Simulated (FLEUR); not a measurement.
# YN (Fm-3m) in FLEUR: a series of runs

The runs below take YN through band structure, equation of state, with Wu-Cohen GGA.

Everything below comes from runs of FLEUR MaX-R8.1 (later development tree). Logs are shortened: lines on timing, memory, paths and dates and some standing lists are left out, and cuts for length are marked.

### 1 Starting point

It takes space group Fm-3m (No. 225, cubic). Conventional cell: a = 4.877 Å, b = 4.877 Å, c = 4.877 Å, α = 90.00°, β = 90.00°, γ = 90.00°. Y (site symmetry m-3m) has 6 N at 2.44 Å as nearest neighbours. N (site symmetry m-3m) is surrounded by 6 Y at 2.44 Å.

### 2 Band structure, Wu-Cohen GGA

File inp.xml:

```xml
<?xml version="1.0" encoding="UTF-8" standalone="no"?>
<fleurInput fleurInputVersion="0.39">
   <comment>
      YN                                                                                                  
   </comment>
   <calculationSetup>
      <cutoffs Kmax="4.29" Gmax="13.3" GmaxXC="13.3" numbands="0"/>
      <scfLoop itmax="60" minDistance="0.00001" maxIterBroyd="15" imix="Anderson" alpha="0.05" precondParam="0.0" spinf="2.0" sdNocoIR="T"/>
      <coreElectrons ctail="T" frcor="F" kcrel="0" coretail_lmax="0"/>
      <xcFunctional name="wc" relativisticCorrections="F"/>
      <magnetism jspins="1"/>
      <soc l_soc="F" theta="0.0" phi="0.0" spav="F"/>
      <expertModes spex="0" secvar="F"/>
      <geometryOptimization l_f="F" forcealpha="1.0" forcemix="BFGS" epsdisp="0.00001" epsforce="0.00001"/>
      <ldaU l_linMix="F" mixParam="0.05" spinf="1.0"/>
   </calculationSetup>
   <cell>
      <bzIntegration valenceElectrons="16.0" mode="hist" fermiSmearingEnergy="0.00183747">
         <kPointListSelection listName="default-1"/>
         <!-- k-points included here -->
         <xi:include xmlns:xi="http://www.w3.org/2001/XInclude" href="kpts.xml"> </xi:include>
      </bzIntegration>
      <!-- symmetry operations included here -->
      <xi:include xmlns:xi="http://www.w3.org/2001/XInclude" href="sym.xml"> </xi:include>
      <bulkLattice scale="1.0">
         <bravaisMatrix>
[... 30 lines left out ...]
            <stateOccupation state="(2p3/2)" spinUp="1.000000" spinDown="1.000000"/>
         </electronConfig>
         <energyParameters s="2" p="2" d="3" f="4"/>
         <lo type="SCLO" l="0" n="2" eDeriv="2"/>
         <lo type="SCLO" l="1" n="2" eDeriv="2"/>
         <lo type="SCLO" l="2" n="3" eDeriv="2"/>
      </species>
   </atomSpecies>
   <atomGroups>
      <atomGroup species="Yttrium (Y)">
         <relPos label="                   1">.0000000000 .0000000000 .0000000000</relPos>
         <force calculate="T" relaxXYZ="TTT"/>
      </atomGroup>
      <atomGroup species="Nitrogen (N)">
         <relPos label="                   2">1.000/2.000 1.000/2.000 1.000/2.000</relPos>
         <force calculate="T" relaxXYZ="TTT"/>
      </atomGroup>
   </atomGroups>
   <output dos="F" band="F" slice="F">
      <checks vchk="F" cdinf="F"/>
      <bandDOS minEnergy="-.5*Htr" maxEnergy="0.5*Htr" sigma="0.015" storeEVData="T"/>
      <vacuumDOS vacdos="F" integ="F" star="F" nstars="0" locx1="0.0" locy1="0.0" locx2="0.0" locy2="0.0" nstm="0" tworkf="0.0"/>
      <unfoldingBand unfoldBand="F" supercellX="1" supercellY="1" supercellZ="1"/>
      <plotting iplot="0" polar="F">
         <plot TwoD="T" vec1="  1.0  0.0  0.0" vec2="  0.0  1.0  0.0" vec3="  0.0  0.0  1.0" zero="  0.0  0.0  0.0" file="plot"/>
      </plotting>
      <chargeDensitySlicing numkpt="0" minEigenval="0.0" maxEigenval="0.0" nnne="0" pallst="F"/>
      <specialOutput eonly="F"/>
      <moessbauerParams electricFieldGradient="T" isomerShift="T" coreHyperfine="T" valenceHyperfine="T"/>
      <magneticCircularDichroism mcd="F" energyLo="-10.0" energyUp="0.0"/>
   </output>
  <!-- We include the file relax.xml here to enable relaxations (see documentation) -->
  <xi:include xmlns:xi="http://www.w3.org/2001/XInclude" href="relax.xml"> <xi:fallback/> </xi:include>
</fleurInput>
```

File crystal.txt:

```
YN
&input cartesian=F /
0.0000000000  2.4385000000  2.4385000000
2.4385000000  0.0000000000  2.4385000000
2.4385000000  2.4385000000  0.0000000000
1.8897261246
1.0 1.0 1.0

2
39 0.0000000000  0.0000000000  0.0000000000
7 0.5000000000  0.5000000000  0.5000000000

&kpt div1=9 div2=9 div3=9 gamma=T /
```

File inp.xml (bands):

```
<?xml version="1.0" encoding="UTF-8" standalone="no"?>
<fleurInput fleurInputVersion="0.39">
   <comment>
      YN                                                                                                  
   </comment>
   <calculationSetup>
      <cutoffs Kmax="4.29" Gmax="13.3" GmaxXC="13.3" numbands="0"/>
      <scfLoop itmax="60" minDistance="0.00001" maxIterBroyd="15" imix="Anderson" alpha="0.05" precondParam="0.0" spinf="2.0" sdNocoIR="T"/>
      <coreElectrons ctail="T" frcor="F" kcrel="0" coretail_lmax="0"/>
      <xcFunctional name="wc" relativisticCorrections="F"/>
      <magnetism jspins="1"/>
      <soc l_soc="F" theta="0.0" phi="0.0" spav="F"/>
      <expertModes spex="0" secvar="F"/>
      <geometryOptimization l_f="F" forcealpha="1.0" forcemix="BFGS" epsdisp="0.00001" epsforce="0.00001"/>
      <ldaU l_linMix="F" mixParam="0.05" spinf="1.0"/>
   </calculationSetup>
   <cell>
      <bzIntegration valenceElectrons="16.0" mode="hist" fermiSmearingEnergy="0.00183747">
         <kPointListSelection listName="path-1"/>
         <!-- k-points included here -->
         <xi:include xmlns:xi="http://www.w3.org/2001/XInclude" href="kpts.xml"> </xi:include>
      </bzIntegration>
      <!-- symmetry operations included here -->
      <xi:include xmlns:xi="http://www.w3.org/2001/XInclude" href="sym.xml"> </xi:include>
      <bulkLattice scale="1.0">
         <bravaisMatrix>
[... 29 lines left out ...]
            <stateOccupation state="(2p1/2)" spinUp="0.500000" spinDown="0.500000"/>
            <stateOccupation state="(2p3/2)" spinUp="1.000000" spinDown="1.000000"/>
         </electronConfig>
         <energyParameters s="2" p="2" d="3" f="4"/>
         <lo type="SCLO" l="0" n="2" eDeriv="2"/>
         <lo type="SCLO" l="1" n="2" eDeriv="2"/>
         <lo type="SCLO" l="2" n="3" eDeriv="2"/>
      </species>
   </atomSpecies>
   <atomGroups>
      <atomGroup species="Yttrium (Y)">
         <relPos label="                   1">.0000000000 .0000000000 .0000000000</relPos>
         <force calculate="T" relaxXYZ="TTT"/>
      </atomGroup>
      <atomGroup species="Nitrogen (N)">
         <relPos label="                   2">1.000/2.000 1.000/2.000 1.000/2.000</relPos>
         <force calculate="T" relaxXYZ="TTT"/>
      </atomGroup>
   </atomGroups>
   <output dos="F" band="T" slice="F">
      <checks vchk="F" cdinf="F"/>
      <bandDOS minEnergy="-.5*Htr" maxEnergy="0.5*Htr" sigma="0.015" storeEVData="T"/>
      <vacuumDOS vacdos="F" integ="F" star="F" nstars="0" locx1="0.0" locy1="0.0" locx2="0.0" locy2="0.0" nstm="0" tworkf="0.0"/>
      <unfoldingBand unfoldBand="F" supercellX="1" supercellY="1" supercellZ="1"/>
      <plotting iplot="0" polar="F">
         <plot TwoD="T" vec1="  1.0  0.0  0.0" vec2="  0.0  1.0  0.0" vec3="  0.0  0.0  1.0" zero="  0.0  0.0  0.0" file="plot"/>
      </plotting>
      <chargeDensitySlicing numkpt="0" minEigenval="0.0" maxEigenval="0.0" nnne="0" pallst="F"/>
      <specialOutput eonly="F"/>
      <moessbauerParams electricFieldGradient="T" isomerShift="T" coreHyperfine="T" valenceHyperfine="T"/>
      <magneticCircularDichroism mcd="F" energyLo="-10.0" energyUp="0.0"/>
   </output>
  <!-- We include the file relax.xml here to enable relaxations (see documentation) -->
  <xi:include xmlns:xi="http://www.w3.org/2001/XInclude" href="relax.xml"> <xi:fallback/> </xi:include>
</fleurInput>
```

Potentials or basis: all-electron, FLAPW.

Launch:

```
$ inpgen -f crystal.txt -profile fastHighL
$ # inp.xml edited to the form shown
$ fleur_MPI
$ fleur_MPI   # second run, on inp.xml (bands)
```

Log:

```text
Welcome to FLEUR        (www.flapw.de)
      MaX-Release 8.1          (www.max-centre.eu)

 ========== k-point set info ==========
 Selected k-point list: default-1
 k-point list type: mesh
 9 x 9 x 9
 Number of k points: 35

 ------------Calculation Setup---------------------------
 Number of MPI-tasks      :            1
 Number of PE/node        :            1
 Number of OMP-threads    :            1
 Most efficient MPI parallelization for:
           1           5           7          35
 Additional eigenvalue parallelization possible
 Number of basis functions:          343
 Approximate size of matrices (H+S) per k-point:         0.002 GB
 --------------------------------------------------------
 Iteration:     1   Distance:      23.26863716 me/bohr^3
 Iteration:     2   Distance:      19.06992874 me/bohr^3
 Iteration:     3   Distance:       6.18172329 me/bohr^3
 Iteration:     4   Distance:       6.98815743 me/bohr^3
 Iteration:     5   Distance:       0.73354199 me/bohr^3
 Iteration:     6   Distance:       0.63357168 me/bohr^3
 Iteration:     7   Distance:       0.21610246 me/bohr^3
 Iteration:     8   Distance:       0.54648467 me/bohr^3
 Iteration:     9   Distance:       0.09057978 me/bohr^3
 Iteration:    10   Distance:       0.00501960 me/bohr^3
 Iteration:    11   Distance:       0.00875316 me/bohr^3
 Iteration:    12   Distance:       0.00060961 me/bohr^3
 Iteration:    13   Distance:       0.00093923 me/bohr^3
 Iteration:    14   Distance:       0.00004752 me/bohr^3
 Iteration:    15   Distance:       0.00005242 me/bohr^3
 Iteration:    16   Distance:       0.00004102 me/bohr^3
 Iteration:    17   Distance:       0.00000721 me/bohr^3

 ********************************************************************
 Run finished successfully
 Stop message:
   all done
 ********************************************************************
```

It took 34 s on 1 thread of Arm Neoverse V1, shared host; peak memory 0.07 GiB.

Results:

* Free energy: -93605.4887 eV
* Band gap on the k mesh: 0.17 eV, indirect (least direct gap 0.57 eV)
* Band gap along the path: 0.11 eV, indirect (least direct gap 0.50 eV)
* Valence electrons inside the program's atomic spheres: Y 8.95; N 4.12 (radii Y 2.59, N 1.68 bohr)

Levels at the corners of the path, in eV from the valence-band top:
```csv
point,band 6,band 7,band 8,band 9,band 10,band 11
Γ,0.00,0.00,0.00,3.11,3.11,3.11
X,-1.49,-0.38,-0.38,0.11,6.92,7.31
W,-2.18,-1.55,-1.55,3.99,3.99,7.39
K,-2.22,-1.59,-1.32,2.42,6.28,7.10
Γ,0.00,0.00,0.00,3.11,3.11,3.11
L,-4.13,-2.28,-2.28,5.72,6.42,6.42
U,-2.22,-1.59,-1.32,2.42,6.28,7.10
W,-2.18,-1.55,-1.55,3.99,3.99,7.39
L,-4.13,-2.28,-2.28,5.72,6.42,6.42
K,-2.22,-1.59,-1.32,2.42,6.28,7.10
U,-2.22,-1.59,-1.32,2.42,6.28,7.10
X,-1.49,-0.38,-0.38,0.11,6.92,7.31
```

Core levels (eV from the Fermi level):
| atom | levels |
| --- | --- |
| 1 Y | 1s1/2 -16849.6, 2s1/2 -2302.0, 2p1/2 -2101.3, 2p3/2 -2024.5, 3s1/2 -360.9, 3p1/2 -287.0, 3p3/2 -275.0, 3d3/2 -144.9, 3d5/2 -142.7 |
| 2 N | 1s1/2 -374.1 |

(Continued in part 2 of 2.)
